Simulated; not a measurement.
## Field gradients of NbPO5 from run to run

Cell of run 1: a COD entry.

Space group P4/n:1 (No. 85); a = 6.3957, c = 4.1056 Å.

| site | Wyckoff | site symmetry | x | y | z |
| --- | --- | --- | --- | --- | --- |
| Nb | 2c | 4.. | 0.5000 | 0.0000 | 0.7818 |
| P | 2b | -4.. | 0.5000 | 0.5000 | 0.5000 |
| O5 | 2c | 4.. | 0.5000 | 0.0000 | 0.2058 |
| O7 | 8g | 1 | 0.0194 | 0.1943 | 0.2866 |

One atom of each set is listed.

Relaxed positions (PBE, cell held):

Nb (0.5000, 0.0000, 0.7838)
P (0.5000, 0.5000, 0.5000)
O5 (0.5000, 0.0000, 0.2139)
O7 (0.0326, 0.1936, 0.2835)

All runs are DFT with the program (plane waves and PAW, scalar-relativistic unless spin–orbit coupling is named, Γ-centred meshes, Fermi–Dirac smearing where given) in this cell.

Run 1: PBE, atoms as given; 420 eV, 4×4×6 k-points, smearing 0.02 eV.
Run 2: PBE, atoms relaxed; 420 eV, 4×4×6 k-points, smearing 0.02 eV.
Run 3: r2SCAN, at the relaxed atoms; 500 eV, 4×4×6 k-points, smearing 0.02 eV.

```
run  Nb V_zz (η)   P V_zz (η)   O5 V_zz (η)   O7 V_zz (η)
  1  1.18 (0.00)  1.25 (0.00)  -0.70 (0.00)   9.65 (0.03)
  2            ?            ?             ?             ?
  3  0.65 (0.00)  1.12 (0.00)  -0.26 (0.00)  10.13 (0.06)
```

V_zz in 10²¹ V/m².

(1) Estimate the row of run 2.

Results:

(1) Nb: -0.10 (0.00); P: 1.13 (0.00); O5: -0.41 (0.00); O7: 9.94 (0.06). It lies nearest to run 3, from whose tensors on these sites it differs by 0.75 at most (largest principal value of the difference, on Nb). Taken one at a time, the positions of the atoms (as given or relaxed) move the tensors on these sites by up to 1.28 (largest principal value of the change, on Nb), the functional (r2SCAN with its higher cutoff) by 0.75 (Nb).

Without spin–orbit coupling (the program notes it for Nb) the gradients can shift by some per cent, and by up to a factor of two, as the program warns. In runs 1, 3 the atoms aren't at the calculated equilibrium (largest force 0.85, 0.47 eV/Å). The cell isn't the equilibrium one in run 1 (calculated pressure 8 GPa), and the entry's cell may itself be off.

Time and hardware: 3 timed runs behind this (inputs of 14 atoms) needed 22 to 87 s of wall time each, on one thread of Arm Neoverse V2. Launch command: `dft run input.yaml --threads 1 --pin off --max-ram 2560MiB --backend cpu --events-out ev --progress --plain --runs-dir out`. The hosts were shared with other jobs. The program was a development build.
